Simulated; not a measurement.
**CdO: single point with PBE**

Crystal: CdO.

```
Cd O
1.0
     3.64389    0.00000    0.00000
    -1.82195    3.15571    0.00000
     0.00000    0.00000    5.72849
Cd O
2 2
Direct
  0.33634 0.66832 0.00721
  0.67135 0.33559 0.50584
  0.32214 0.65185 0.38468
  0.65250 0.32506 0.88577
```

The cell comes from a database or a generator and needn't be the stable form of this composition.

The cell isn't the ideal one: atoms moved at random, drawn with an rms of 0.05 Å.

- Program: an electronic-structure code
- Task: single point
- Functional: PBE
- Potentials or basis: built-in PAW
- Cutoff: 420 eV (not typed: the program's choice for these potentials)
- k mesh: 8 × 8 × 5
- Occupations: fermi-dirac, width 0.05 eV
- Spin: no spin polarisation

```
Pressure               : 2.9 GPa
Largest force          : 0.452 eV/Å
Band gap on the k mesh : none (metal or under the smearing width)
```

Forces in eV/Å, atoms in the order of the input:
```
Cd  -0.207 -0.145 -0.341
Cd  -0.169 -0.266 -0.193
O    0.161  0.270  0.324
O    0.216  0.140  0.210
```

Stress tensor (GPa, compression positive):
```
 2.16 -0.22 -0.75
-0.22  1.43 -0.84
-0.75 -0.84  5.07
```

Levels at points of the mesh, in eV from the Fermi level:
```csv
k point,band 24,band 25,band 26,band 27,band 28,band 29
"(0.00, 0.00, 0.00)",-0.27,-0.14,-0.09,-0.07,4.02,6.64
"(0.00, -0.50, 0.00)",-1.90,-1.05,-0.72,4.26,5.62,6.95
"(-0.50, 0.00, 0.00)",-1.91,-1.07,-0.73,4.27,5.63,6.97
"(-0.50, -0.50, 0.00)",-1.90,-1.11,-0.74,4.28,5.63,7.04
```

Run time: 20 s on 2 threads of Intel(R) Xeon(R) Platinum 8259CL CPU @ 2.50GHz (Skylake/Cascade Lake), with other jobs on the host, peak memory 0.56 GiB.

Caveat: the pressure holds a Pulay correction of +0.4 GPa for the finite cutoff.
